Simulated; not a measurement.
**Si3Bi4O12: field gradients at two levels of theory**

Cell: a structure deposited in the COD, ions relaxed with PBE at fixed cell.

Space group I-43d (No. 220); a = 10.3000 Å.

```csv
site,Wyckoff,site symmetry,x,y,z
Si,12a,-4..,0.3750,0.0000,0.2500
Bi,16c,.3.,0.0814,0.0814,0.0814
O,48e,1,0.0608,0.1307,0.2887
```

One atom of each set is listed; the run and its k-mesh use a cell of 38 atoms with edges of 8.92, 8.92, 8.92 Å.

First run. The numbers come from a DFT calculation (PBE, plane waves and PAW, scalar-relativistic, 420 eV cutoff, Γ-centred 4×4×4 k-points, Fermi–Dirac smearing 0.02 eV).

| site | V_zz (10²¹ V/m²) | η |
| --- | --- | --- |
| Si | 0.61 | 0.00 |
| Bi | -29.0 | 0.00 |
| O | 6.50 | 0.89 |

Second run. The same atoms and settings, except that the functional is r2SCAN and the cutoff is 500 eV.

Q: What does the second run give?

A: 

```tsv
site	V_zz	η	change of V_zz
Si	0.62	0.00	+0.01
Bi	-32.8	0.00	-3.77
O	6.49	0.87	-0.01
```

The largest change of V_zz is on Bi, from -29.0 to -32.8. In per cent, |V_zz| changes by +1 on Si, +13 on Bi, 0 on O (all sites that start above 0.5).

Spin–orbit coupling is left out, which by the program's warning shifts gradients at and beside heavy atoms such as Bi by some per cent, and by up to a factor of two.
For the second run: The largest force is 0.4 eV/Å, so the atoms aren't at the calculated equilibrium and relaxing them would move these values.

Run times: of two timed runs behind this (inputs of 38 atoms), the shorter took 7.5 min of wall time and the longer 13 min, on one thread of Arm Neoverse N1. Launch command: `dft run input.yaml --threads 1 --pin off --max-ram 3072MiB --backend cpu --events-out ev --progress --plain --runs-dir out`. The hosts were shared with other jobs. The program was a development build.
